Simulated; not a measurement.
Structure: a 14-atom cell of Pb3O4 (Pbam) from a materials database, at its r2SCAN minimum. Pb is surrounded by 4 O at 2.31–2.54 Å; Pb is surrounded by 6 O at 2.16–2.23 Å; O is surrounded by 4 Pb at 2.23–2.54 Å; O is surrounded by 3 Pb at 2.16–2.31 Å.

Space group Pbam (No. 55). a = 6.960 Å, b = 9.944 Å, c = 3.449 Å, α = 90.00°, β = 90.00°, γ = 90.00°
```json
{"atom": "Pb", "site": "4g", "symmetry": "..m", "x": "0.0080", "y": "0.8100", "z": "0.0000"}
{"atom": "Pb", "site": "2d", "symmetry": "..2/m", "x": "0.0000", "y": "0.5000", "z": "0.5000"}
{"atom": "O", "site": "4g", "symmetry": "..m", "x": "0.8445", "y": "0.5924", "z": "0.0000"}
{"atom": "O", "site": "4h", "symmetry": "..m", "x": "0.8502", "y": "0.3095", "z": "0.5000"}
```

4 runs of the program on this cell differ in the functional (and in the settings that go with it). Levels are in eV from each run's valence top; v1 is the last filled band, c1 the first empty one.

Run A, mean stress 0.0 GPa (compression positive):
```tsv
point	v5	v3	v1	c1	c2	c3
Γ	-1.36	-1.25	-0.33	1.60	2.15	3.13
X	-1.41	-0.95	-0.64	1.35	1.35	3.30
S	-1.41	-0.87	-0.81	1.66	1.66	3.36
```

Run B, mean stress -1.2 GPa (compression positive):
```tsv
point	v5	v3	v1	c1	c2	c3
Γ	-1.62	-1.41	-0.41	2.20	2.75	3.70
X	-1.67	-1.19	-0.79	1.88	1.88	3.86
S	-1.67	-1.09	-1.02	2.23	2.23	3.87
```

Run C, mean stress -1.3 GPa (compression positive):
```tsv
point	v5	v3	v1	c1	c2	c3
Γ	-1.66	-1.44	-0.43	2.89	3.45	4.40
X	-1.71	-1.23	-0.81	2.55	2.55	4.56
S	-1.71	-1.12	-1.05	2.92	2.92	4.56
```

Run D, mean stress +4.2 GPa (compression positive):
```tsv
point	v5	v3	v1	c1	c2	c3
Γ	-1.30	-1.20	-0.33	1.35	1.87	2.73
X	-1.35	-0.89	-0.60	1.08	1.08	2.93
S	-1.35	-0.81	-0.77	1.40	1.40	2.99
```

Task: Match the runs to PBE, r2SCAN, HSE06, PBE0.

Result: A is r2SCAN, B is HSE06, C is PBE0, D is PBE. In order of the gap: PBE 1.08, r2SCAN 1.35, HSE06 1.88, PBE0 2.55 eV. The stress vanishes for r2SCAN, which relaxed the cell.

(Simulation; spin polarisation is off.)

Spin-orbit coupling is left out; in compounds of Pb, Bi, Tl or Hg it can lower a gap by up to about 1 eV, split its edges or invert the bands.

The stress of a hybrid is loosely converged in these runs.

The meshes of the hybrids are coarse, so their gaps aren't converged to the digits shown.

Wall-clock times with 14 atoms in the input: PBE band structure, 17 s; r2SCAN relaxation, 26 s; PBE relaxation, 30 s; r2SCAN single point, 31 s; PBE0 single point, 78 s; HSE06 single point, 91 s. They ran on one NVIDIA H100 GPU, with 2 threads of AMD EPYC 7R13 (Zen 3). The times give a sense of scale, and aren't a controlled comparison. The hosts were shared, so the times are rough. The program was a development build.
